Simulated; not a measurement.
Runs of the program on SnO. Symmetry: P4/nmm, No. 129, tetragonal system. Conventional cell: a = 3.814 Å, b = 3.814 Å, c = 4.887 Å, α = 90.00°, β = 90.00°, γ = 90.00°. Sn (site symmetry 4mm) has 4 O at 2.23 Å as nearest neighbours. O (site symmetry -4m2) is surrounded by 4 Sn at 2.23 Å. The cell is a database's computed one.

| task | level | potentials or basis | cell | k mesh | cutoff (eV) | smearing | points for each segment of the path | atoms under strain | gap on the mesh (eV) | pressure (GPa) | V0 of scaled cells (Å³/atom) | relaxed volume (Å³/atom) | B0 (GPa) | largest force (eV/Å) |
| --- | --- | --- | --- | --- | --- | --- | --- | --- | --- | --- | --- | --- | --- | --- |
| relaxation of cell and atoms | RPBE | built-in PAW | relaxed | 7 × 7 × 6 | 420 | fermi-dirac 0.05 eV | - | - | 1.58 | 0.0 | - | 21.66 | - | - |
| band structure | exchange-only PBE | built-in PAW | as given | 7 × 7 × 6 | 420 | fermi-dirac 0.05 eV | 14 | - | 0.53 | (b) | - | - | - | 1.18 |
| relaxation of cell and atoms | LDA | built-in PAW | relaxed | 7 × 7 × 6 | 420 | fermi-dirac 0.05 eV | - | - | 0.07 | 0.0 | - | 16.53 | - | - |
| single point | PBE | built-in PAW | as given | 7 × 7 × 6 | 500 | fermi-dirac 0.05 eV | - | - | 0.37 | 3.5 | - | - | - | 0.36 |
| equation of state | PBE | built-in PAW earlier set | as given | 7 × 7 × 6 | 930 | fermi-dirac 0.05 eV | - | - | - | - | 18.47 | - | 84 | - |
| phonons | PBE | built-in PAW | as given | 6 × 6 × 5 | 420 | fixed | - | - | 0.15 | - | - | - | - | - |
| equation of state | BPBE | built-in PAW | as given | 7 × 7 × 6 | 420 | fermi-dirac 0.05 eV | - | - | - | - | 18.42 | - | 85 | - |
| elastic constants | r2SCAN | built-in PAW | as given | 6 × 6 × 5 | 500 | fixed | - | clamped | 0.28 | -0.4 | - | - | - | (a) |

Alike in all rows: no spin polarisation.

Fill in the values left out.

(a) 0.13; (b) 16.0.

Caveats: spin-orbit coupling is left out, which moves the levels of the heavy elements (some runs); odd divisions of the mesh miss points on the zone boundary, where band edges often lie, so the gap on the mesh can be too wide (some runs); the PAW data sets come from PBE, with cores solved anew for the run's functional, which leaves a small shift of forces and pressure (some runs); the plane-wave basis is chosen anew once the cell has moved, so the energies of steps on either side of that aren't comparable (some runs); the cell was scaled at fixed shape and fractional positions, which overstates the stiffness of a crystal with free parameters, most of all of layers and chains (some runs); the volume moved by over 15 % (some runs); the k mesh misses the band edges, so the gap on the mesh is wider than the one along the path (some runs).

A k mesh can miss the band edges, and the runs leave out spin-orbit coupling on Sn.

Timing: 8 timed runs behind this needed 7.2 s to 3.1 min of wall time each (median 84 s), on 2 threads of Intel Xeon at 2.5 GHz (Skylake/Cascade Lake). For example: PBE single point (4 atoms), 7.2 s; BPBE equation of state (4 atoms), 51 s; LDA cell relaxation (4 atoms), 56 s; r2SCAN elastic-constant run (4 atoms), 1.9 min; PBE equation of state (4 atoms), 2.8 min; PBE phonon run, 3.1 min. Launch command of the longest: `dft run input.yaml --threads 2 --pin off --max-ram 5120MiB --backend cpu --events-out ev --progress --plain --runs-dir out`. The times give a sense of scale, and aren't a controlled comparison. The hosts were shared with other jobs. The program was a development build.
